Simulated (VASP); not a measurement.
**AgBr (strained measured structure): one PBE single-point calculation in two programs**

```
Ag Br
1.0
     0.00000    2.86933    2.89276
     2.86933    0.00000    2.89276
     2.86933    2.86933    0.00000
Ag Br
1 1
Direct
  0.00000 0.00000 0.00000
  0.50000 0.50000 0.50000
```

Datasets and cutoffs are each program's own. VASP's cell holds 18 valence electrons and the unnamed code's 26. The unnamed code's stress includes a Pulay correction; VASP's doesn't.

Cutoffs: 520 eV in VASP, 420 eV in the unnamed code. k meshes: 8×8×8 and 8×8×8.

```
                              VASP  unnamed
gap between bands v and c  0.65 eV  0.65 eV
         least direct gap  2.56 eV  2.56 eV
                 pressure  1.9 GPa  2.0 GPa
```

Band v is the last that the valence electrons fill when counted band by band, and c is the next. Levels in eV from the top of v, the unnamed code:

```json
{"point": "Γ", "v−1": "-1.94", "v": "-1.92", "c": "0.65", "c+1": "9.88"}
{"point": "X", "v−1": "-2.39", "v": "-2.29", "c": "1.59", "c+1": "7.03"}
{"point": "K", "v−1": "-2.02", "v": "-1.20", "c": "2.97", "c+1": "6.83"}
{"point": "L", "v−1": "-0.05", "v": "0.00", "c": "3.73", "c+1": "6.53"}
{"point": "W", "v−1": "-2.28", "v": "-1.53", "c": "3.78", "c+1": "7.14"}
```

VASP:

```
point    v−1      v     c   c+1
    Γ  -1.94  -1.92  0.65  9.87
    X  -2.39  -2.29  1.59  7.03
    K  -2.02  -1.20  2.97  6.83
    L  -0.05   0.00  3.73  6.53
    W  -2.28  -1.53  3.78  7.13
```

Timing: the PBE single point behind this (2 atoms in its input) took 39 s of wall time on one MPI rank of Intel Xeon Platinum 8488C. Launch command: `mpirun -np 1 vasp_std`. The host was shared with other jobs, which can slow a run.
